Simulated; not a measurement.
Space group R-3:H (No. 148). a = 7.123 Å, b = 7.123 Å, c = 18.864 Å, α = 90.00°, β = 90.00°, γ = 120.00°
```csv
atom,site,symmetry,x,y,z
Na,6c,3.,0.0000,0.0000,0.1987
Na,3b,-3.,0.3333,0.6667,0.1667
Y,3a,-3.,0.0000,0.0000,0.0000
Cl,18f,1,0.0209,0.3055,0.0857
```

Equation of state of this Na₃YCl₆ structure (not necessarily the ground state), with shape and atoms relaxed at each volume where symmetry leaves them free. All numbers below come from an electronic-structure code, DFT PBE, scalar-relativistic, plane waves, PAW.

Cutoff 420 eV; k points 6×6×6 on the computed 10-atom cell (Γ-centred); Gaussian smearing, width 0.02 eV; no spin polarisation.

```csv
V (Å³/atom),E − E(largest V) (meV/atom),P (GPa),gap on mesh (eV)
24.311,17.31,3.37,5.37
25.140,2.68,2.33,5.36
25.968,-6.91,1.45,5.34
26.797,-12.23,0.67,5.33
27.626,-13.89,0.00,5.30
28.455,-12.43,-0.56,5.27
29.283,-8.47,-1.00,5.22
30.389,0.00,-1.45,5.11
```

Q: Fit a third-order Birch–Murnaghan equation to E(V).

A: V0 = 27.64 Å³/atom, B0 = 19 GPa, B0' = 4.8.

Wall times with 10 atoms in the input, where recorded: PBE fixed-volume relaxation (7 runs), 49 to 87 s each; PBE cell relaxation, 82 s. They ran on 2 threads of Arm Neoverse V2. This isn't a like-for-like benchmark. The hosts were shared with other jobs. The program was a development build.
